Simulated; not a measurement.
**Structure search for B2W**

Level of theory: DFT PBE, scalar-relativistic, plane waves, PAW. All cells share a 420 eV cutoff and Γ-centred k meshes spaced at most about 0.3 Å⁻¹ (about 0.25 or finer for metals, 2π included). No spin polarisation.

The zero of energy is the elements' standard structures at the same level; no fitted shifts are applied.

These are static total energies at zero pressure. The comparison covers the computed candidates alone. These runs have no spin–orbit coupling, which can matter for W.

Invented guesses and database cells were relaxed alike, and ends that match in structure were merged. ΔE counts from the first row. Coordination counts B atoms around W (those within 1.25 times the shortest such distance or 1.15 times the sum of covalent radii). The ends were matched against large subsets of the Crystallography Open Database and the Materials Project, so a missing match doesn't prove that a structure is unreported.

```
#                reached from            type and space group  atoms  Å³/atom  coordination  ΔE (meV/atom)  gap on mesh (eV)  in databases                                                checks
1  a cell as deposited in COD              P6_3/mmc (No. 194)     12      9.2          W 10              0              0.00           COD  no imaginary mode at Γ (other wave vectors untested)
2  a cell as deposited in COD          AlB2, P6/mmm (No. 191)      3      8.9          W 12            257              0.00           COD                                                     -
3                 random cell                P4/mmm (No. 123)      3     10.3           W 8            611              0.00      no match                                                     -
4  MoSi2 (C11b) type (I4/mmm)  MoSi2 (C11b), I4/mmm (No. 139)      3      9.5          W 10            849              0.00      no match                                                     -
5                 random cell              P4_2/mmc (No. 131)      6     22.4           W 4           1888              0.00      no match                                                     -
```

The lowest: Space group P6_3/mmc (No. 194), hexagonal, a = 3.018 Å, c = 14.053 Å. Around B on a site of symmetry 3m lie 3 B at 1.86 Å and 4 W at 2.22–2.35 Å; B on a site of symmetry -6m2 is surrounded by 3 B at 1.74 Å and 6 W at 2.38 Å; B on a second site of symmetry -6m2 is surrounded by 3 B at 1.74 Å and 6 W at 2.38 Å; W has 10 B at 2.22–2.38 Å. Its energy over the elements is −0.34 eV/atom. It is a structure that the Crystallography Open Database (COD) lists.

```cif
data_structure
_symmetry_space_group_name_H-M 'P6_3/mmc'
_symmetry_Int_Tables_number 194
_cell_length_a 3.0179
_cell_length_b 3.0179
_cell_length_c 14.0527
_cell_angle_alpha 90.000
_cell_angle_beta 90.000
_cell_angle_gamma 120.000
_cell_volume 110.84
loop_
_atom_site_label
_atom_site_type_symbol
_atom_site_symmetry_multiplicity
_atom_site_Wyckoff_symbol
_atom_site_fract_x
_atom_site_fract_y
_atom_site_fract_z
_atom_site_occupancy
B1 B 4 f 0.33333 0.66667 0.52299 1
B2 B 2 b 0.00000 0.00000 0.25000 1
B3 B 2 d 0.66667 0.33333 0.25000 1
W1 W 4 f 0.33333 0.66667 0.13514 1
```

The second: Space group P6/mmm (No. 191), hexagonal, a = 3.021 Å, c = 3.363 Å. Around B lie 3 B at 1.74 Å and 6 W at 2.42 Å; around W lie 12 B at 2.42 Å. Counting B atoms around W, the first has W 10 and the second has W 12. The first and the second both hold B–B nets. Shaken at random and relaxed again, row 1 came back. Shaken at random and relaxed again, row 2 came back. Cells without such a test can be saddle points. Some structure types and database cells were kept out of the candidates from the start, so a known form may be missing.
